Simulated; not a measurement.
## Ge: equation of state with PBE

Crystal: Ge.

```
CELL_PARAMETERS angstrom
0.00000 2.82891 2.82891
2.82891 0.00000 2.82891
2.82891 2.82891 0.00000
ATOMIC_POSITIONS crystal
Ge 0.75000 0.75000 0.75000
Ge 0.50000 0.50000 0.50000
```

* Program: an electronic-structure code
* Task: equation of state
* Functional: PBE
* Potentials or basis: built-in PAW earlier set
* Cutoff: 820 eV
* Density cutoff: 3280 eV
* k mesh: 8 × 8 × 8
* Occupations: fermi-dirac, width 0.05 eV
* Spin: no spin polarisation

```yaml
Equilibrium_volume: "23.92 Å³/atom (rough: see the caveat)"
Bulk_modulus: 58 GPa (rough)
```

Energy against volume, from the lowest point:
| volume (Å³/atom) | energy (meV/atom) |
| --- | --- |
| 21.281 | 65.86 |
| 21.733 | 43.32 |
| 22.186 | 26.16 |
| 22.639 | 13.74 |
| 23.092 | 5.48 |
| 23.545 | 1.02 |
| 23.997 | 0.00 |

All runs of the series together: 23 s on 2 threads of Arm Neoverse V1 (shared host).

Caveat: the minimum lies near or beyond the end of the volumes run.
